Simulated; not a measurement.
Crystal: EuZn2P2.

```xyz
5
Lattice="4.0642 0.0000 0.0000 -2.0321 3.5197 0.0000 0.0000 0.0000 6.9107" Properties=species:S:1:pos:R:3 pbc="T T T"
Eu    0.0000    0.0000    0.0000
Zn    0.0000    2.3465    4.3818
Zn    2.0321    1.1732    2.5289
P     0.0000    2.3465    1.8675
P     2.0321    1.1732    5.0432
```

The cell is a database's computed one.

Base run:

| Property | Result |
| --- | --- |
| Program | unnamed code |
| Functional | PBE0 |
| Potentials or basis | built-in PAW |
| Cutoff | 420 eV (not typed: the program's choice for these potentials) |
| k mesh | 6 × 6 × 4 |
| Occupations | fermi-dirac, width 0.05 eV |
| Spin | collinear spin, ferromagnetic start |
| Starting moments | [7.0, 0.0, 0.0, 0.0, 0.0] μB |

Its results: band gap on the k mesh 1.21 eV, indirect (least direct gap 1.81 eV); pressure 1.7 GPa; net moment 7.00 μB per cell; site moments Eu +6.88; Zn -0.00; P -0.02 μB; largest force 0.089 eV/Å.

Task: The run is repeated on the same cell with these changes: functional from PBE0 to HSE06. What comes out?

Result: Band gap on the k mesh 0.57 eV, indirect (least direct gap 1.18 eV); pressure 1.9 GPa; net moment 7.00 μB per cell; site moments Eu +6.88; Zn -0.00; P -0.03 μB; largest force 0.082 eV/Å.

Caveats: the magnetic or orbital state may not be the lowest; spin-orbit coupling is left out, which moves the levels of the heavy elements; a cell with one magnetic atom can't hold antiferromagnetic order, which such compounds often take; the PAW data sets come from PBE, with cores solved anew for the run's functional, which leaves a small shift of forces and pressure; the thresholds are loose for stress.

Wall time of the runs with 5 atoms in the input: PBE0 single point, 82 s; HSE06 band structure, 5 min. They ran on one NVIDIA H100 GPU, with 2 threads of AMD EPYC 7R13 (Zen 3). The times give a sense of scale, and aren't a controlled comparison. The hosts were shared, and the program was a development build.
